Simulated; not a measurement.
The calculation used an electronic-structure code, DFT PBE, scalar-relativistic, plane waves, PAW. Settings: cutoff 420 eV, Γ-centred meshes spaced at most about 0.3 Å⁻¹ (2π included), Gaussian smearing. No spin polarisation.

These are static total energies at zero pressure.

Problem. Which of these relaxed structures of SnTe is the lowest in energy?
A.

```xyz
4
Lattice="2.1690 1.2522 9.2644 -2.1690 1.2522 9.2644 0.0000 -2.5045 9.2644" Properties=species:S:1:pos:R:3 pbc="T T T"
Sn    0.0000    0.0000    5.7590
Sn    0.0000    0.0000   22.0341
Te    0.0000    0.0000   11.1842
Te    0.0000    0.0000   16.6089
```

B.

```xyz
4
Lattice="4.2085 0.0000 0.0000 -2.1042 3.6446 0.0000 0.0000 0.0000 11.9941" Properties=species:S:1:pos:R:3 pbc="T T T"
Sn    0.0000    0.0000    9.7627
Sn    0.0000    0.0000    2.2314
Te    0.0000    2.4297    8.0893
Te    2.1042    1.2149    3.9049
```

C.

```xyz
2
Lattice="0.0000 3.2049 3.2049 3.2049 0.0000 3.2049 3.2049 3.2049 0.0000" Properties=species:S:1:pos:R:3 pbc="T T T"
Sn    0.0000    0.0000    0.0000
Te    3.2049    3.2049    3.2049
```

Solution. C. The next of these, A, lies 41 meV/atom higher. Forms: C rock salt type, Fm-3m; A R-3m; B P-3m1. Counting Te atoms around Sn (those within 1.25 times the shortest such distance or 1.15 times the sum of covalent radii): C has Sn 6; A has Sn 3; B has Sn 3. Origin: A and B, invented; C, reached from a cell as deposited in COD, among other starts.

Weakly bound directions are ill-defined at this level, which has no dispersion term (R-3m, P-3m1), and this can change margins and order among such cells. Spin–orbit coupling, which can matter for Te, is left out. Cells relaxed within their symmetry can be saddle points. Some candidate types were left out of the draw beforehand, so a known form may be missing.
